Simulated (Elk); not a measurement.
An Elk run on ScAg with settings drawn from a wide range, so not all are converged; totals and levels move with the basis, and no second program has checked them. Theory: DFT, Wu-Cohen GGA, all-electron APW+lo, Dirac cores, scalar-relativistic bands with second-variational spin-orbit coupling in Elk 11.2.3 with local patches. Elk's input is in atomic units.

Command: `OMP_NUM_THREADS=1 elk`

```
tasks
  0
  110
  115

xctype
  26

rgkmax
  7

gmaxvr
  10

lmaxapw
  7

lmaxo
  7

lmaxi
  3

nrmtscf
  2

nempty
  4

epspot
  1e-06

epsengy
  1e-05

maxscl
  100

swidth
  0.002

stype
  3

lradstp
  4

mixtype
  3

hmaxvr
  6

tforce
  .false.

spinorb
  .true.

sppath
  './'

avec
  6.49044708324 0.00000000000 0.00000000000
  0.00000000000 6.49044708324 0.00000000000
  0.00000000000 0.00000000000 6.49044708324

atoms
  2
  'Sc.in'
  1
  0.500000000000 0.500000000000 0.500000000000   0.000 0.000 0.000
  'Ag.in'
  1
  0.000000000000 0.000000000000 0.000000000000   0.000 0.000 0.000

ngridk
  10 10 10
```

Muffin-tin radii in the species files: Ag 2.34, Sc 2.16 bohr.

The geometry is COD entry 1509537, unchecked; take it as a test cell. The listed cell was then made from it by scaling, straining or moving an atom.

Problem. What does the run give?

Solution. It refused before any iteration.
```
Error(init0): requested spin-polarised run with spin-unpolarised
 exchange-correlation functional
```

Run time: the Elk run behind this (2 atoms in its input) lasted 0.02 s of wall time on one thread (processor not recorded).
